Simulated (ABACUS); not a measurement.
## NiH in ABACUS: convergence with radius

NiH:

```xyz
2
Lattice="0.0000 1.8387 1.8387 1.8387 0.0000 1.8387 1.8387 1.8387 0.0000" Properties=species:S:1:pos:R:3 pbc="T T T"
Ni    0.0000    0.0000    0.0000
H     1.8387    1.8387    1.8387
```

The cell comes from a database or a generator and needn't be the stable form of this composition.

| Property | Result |
| --- | --- |
| Program | ABACUS 3.10.1 |
| Task | convergence study |
| Functional | PBE |
| Potentials or basis | PseudoDojo NC SR 0.5 PBE standard |
| Cutoff | 1361 eV |
| Density cutoff | 5442 eV |
| Basis | TZDP LCAO (the cutoffs set its grid) |
| k mesh | 11 × 11 × 11 |
| Occupations | gaussian, width 0.1 eV |
| Spin | collinear spin, ferromagnetic start |
| Starting moments | [1.0, 0.0] μB |

These are the settings of the first run; the series varies radius, with any setting tied to it.

Hardware: 4 MPI ranks on Intel(R) Xeon(R) Platinum 8259CL CPU @ 2.50GHz (Skylake/Cascade Lake) (shared host).

| radius | energy less the tightest run, at zero smearing (meV/atom) | pressure (GPa) | SCF cycles | CPU time (s) |
| --- | --- | --- | --- | --- |
| 4.5 bohr | 17.05 | 6.45 | 13 | 34 |
| 5 bohr | 4.89 | 8.16 | 13 | 52 |
| 6 bohr | 11.29 | 9.07 | 13 | 89 |
| 7 bohr | 11.24 | 8.07 | 13 | 190 |
| 8 bohr | 7.29 | 7.98 | 13 | 390 |
| 9 bohr | 0.90 | 8.22 | 13 | 690 |
| 10 bohr | 0.00 | 8.53 | 13 | 1000 |

Against the tightest run, the energy stays within 1 meV/atom from 9 bohr on. Not settled before the last step: the pressure (to 0.1 GPa). The tightest run that finished is the yardstick and may itself not be fully converged.

Caveat, for the tightest run too: the atomic orbitals were generated for these runs and aren't a published set; the basis of atomic orbitals isn't converged, which shifts pressures, moduli and gaps.
